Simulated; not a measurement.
HfOs: zone-centre modes under pressure

HfOs, Pm-3m, a = 3.224 Å. The structure is a COD entry; whether it is the stable form wasn't checked. The program: PBEsol, PAW, 420 eV, Γ-centred 14×14×14 mesh on 2 atoms, Fermi-Dirac smearing 0.15 eV; no spin polarisation. Cell and atoms are relaxed at each pressure with the symmetry kept; optical modes at Γ by linear response, in cm⁻¹, the highest.

```tsv
P (GPa)	V (Å³/atom)	ω1
0	16.755	156.9
5	16.423	164.4
15	15.846	?
```

Get the mode's Grüneisen parameter γ = −d ln ω/d ln V from the other rows and predict the missing frequency.

ln(V/V0) = 0.0000, -0.0200, -0.0558; a line through ln(ω/ω0) of the 2 known rows gives ω1: γ = 2.335, predicted 178.7, computed 177.7. The miss is 0.6 %, or 5 % of the shift under pressure, so a constant γ serves at that level. In a metal these frequencies hang on the mesh and smearing.

Spin–orbit coupling is left out, which can shift energies with elements as heavy as these.

Time and hardware: 3 timed runs behind this (PBEsol phonon) took 60 to 78 s of wall time each, on one thread of Arm Neoverse V1 or Arm Neoverse V2. The hosts were shared with other jobs. The program was a development build.
